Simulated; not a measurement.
Set up this calculation, as the native input.

```
Task                : single point
Functional          : PBEsol
Potentials or basis : all-electron LAPW, scalar-relativistic
Cutoff              : 173 eV (chosen from the basis error)
Basis error allowed : 0.001 eV/atom
k mesh              : 8 × 8 × 8
Occupations         : gaussian, width 0.02 eV
Spin                : no spin polarisation
```

LaSe:

```xyz
2
Lattice="0.0000 3.0300 3.0300 3.0300 0.0000 3.0300 3.0300 3.0300 0.0000" Properties=species:S:1:pos:R:3 pbc="T T T"
La    0.0000    0.0000    0.0000
Se    3.0300    3.0300    3.0300
```

These files were run (other wordings do the same):

input.yaml

```yaml
crystal:
  lattice:
    - [0.0, 3.03, 3.03]
    - [3.03, 0.0, 3.03]
    - [3.03, 3.03, 0.0]
  atoms:
    - { symbol: La, position: [0.0, 0.0, 0.0] }
    - { symbol: Se, position: [0.5, 0.5, 0.5] }
kpoints:
  mp_grid: { grid: [8, 8, 8] }
scf:
  occupations: { method: gaussian, width: 0.02 }
hamiltonian:
  xc: pbesol
  pseudopotentials: { kind: all_electron, lapw: { basis_error: 0.001 } }
output:
  forces: true
  stress: true
  eigenvalues: true
```

Potentials or basis: all-electron LAPW, scalar-relativistic.

Command:

```bash
$ dft run input.yaml --threads 2 --pin off --max-ram 6144MiB --backend cpu --events-out ev --progress --plain --runs-dir out
```

Results of the run:

The pressure is -1.4 GPa and the band gap on the k mesh is none (metal or under the smearing width).

Wall time 3.5 s on 2 threads of Arm Neoverse V2 (shared host), peak memory 0.28 GiB.
